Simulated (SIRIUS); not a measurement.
Th in SIRIUS: convergence with density tol

Input of the first run (density tol 0.01); the others differ in this setting and in those tied to it:

sirius.json

```json
{
  "control": {
    "processing_unit": "cpu",
    "verbosity": 2,
    "num_bands_to_print": 23,
    "print_forces": true,
    "print_stress": true
  },
  "parameters": {
    "electronic_structure_method": "pseudopotential",
    "xc_functionals": ["XC_LDA_X", "XC_LDA_C_PW"],
    "gk_cutoff": 11.1,
    "pw_cutoff": 22.2,
    "ngridk": [6, 6, 6],
    "shiftk": [0, 0, 0],
    "smearing": "cold",
    "smearing_width": 0.0018374661,
    "num_bands": 23,
    "num_mag_dims": 0,
    "num_dft_iter": 100,
    "energy_tol": 0.01,
    "density_tol": 0.01
  },
  "iterative_solver": {
    "type": "davidson",
    "min_tolerance": 1e-09,
    "tolerance_scale": [0.1, 0.25]
  },
  "mixer": {
    "type": "anderson",
    "beta": 0.7,
    "max_history": 8
  },
  "settings": {
    "tol_ne": 1e-10,
    "pseudo_grid_cutoff": 6.5
  },
  "unit_cell": {
    "lattice_vectors": [
      [-0.57735026919, 0.57735026919, 0.57735026919],
      [0.57735026919, -0.57735026919, 0.57735026919],
      [0.57735026919, 0.57735026919, -0.57735026919]
    ],
    "lattice_vectors_scale": 6.7262239118,
    "atom_coordinate_units": "lattice",
    "atom_types": ["Th"],
    "atom_files": {
      "Th": "Th.json"
    },
    "atoms": {
      "Th": [
        [0.0, 0.0, 0.0]
      ]
    }
  }
}
```

Potentials or basis: in-house norm-conserving actinide files, LDA (scalar relativistic).

Launch:

```console
$ upf_to_json Th.upf
$ OMP_NUM_THREADS=1 sirius.scf --input=sirius.json --output=out.json --task=0
```

This isn't the form of Th at room conditions, which is fcc.

Hardware: 1 thread of Arm Neoverse V2 (shared host).

Q: The values tried are 0.01, 0.001, 0.0001, 1e-05, 1e-06, 1e-07, loosest first. From which on does the pressure stay within 0.1 GPa of the tightest run that finished?

A: From 1e-05 on.

```csv
density tol,energy less the tightest run (meV/atom),pressure (GPa),SCF cycles,CPU time (s),peak memory (GiB)
0.01,0.00,-6.94,11,42,0.44
0.001,0.00,-6.94,11,42,0.45
0.0001,0.00,-6.94,11,43,0.44
1e-05,0.00,-6.74,16,58,0.45
1e-06,0.00,-6.67,18,62,0.45
1e-07,0.00,-6.67,21,69,0.45
```

Against the tightest run, the energy stays within 1 meV/atom from 0.01 on. The tightest run that finished is the yardstick and may itself not be fully converged.

Caveat, for the tightest run too: the k mesh is coarse (spacing up to 0.36 Å⁻¹), so the values aren't converged.
